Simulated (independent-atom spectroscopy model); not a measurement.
Calculated for a thin film: kinematic factor at the mean atomic weight, Rutherford cross section in the laboratory frame with L'Ecuyer screening, area = atoms × cross section. Energy loss, isotope splitting and nuclear resonances are left out, resolution is ideal, and atoms about as light as the ion give no peak. Conditions: 2 MeV ⁴He ions, scattering angle 150°.

Question: Which composition gives this spectrum?

| energy (keV) | relative intensity |
| --- | --- |
| 900 | 2.4 |
| 1310 | 9.1 |
| 1794 | 100.0 |

In this model the signal per atom, relative to the largest, is 0.0241 for the peak at 900, 0.0910 for the peak at 1310, 1.00 for the peak at 1794.

A. BaClF
B. Ba₇Cl₂F₁₂
C. Ba₂Cl₂F
D. Ba₂ClF₃

Answer: A. Assignments: 900 F, 1310 Cl, 1794 Ba. Intensity over signal per atom gives F 2.4/0.0241 ≈ 100, Cl 9.1/0.0910 ≈ 100, Ba 100.0/1.00 ≈ 100, in the ratio 1 : 1 : 1.
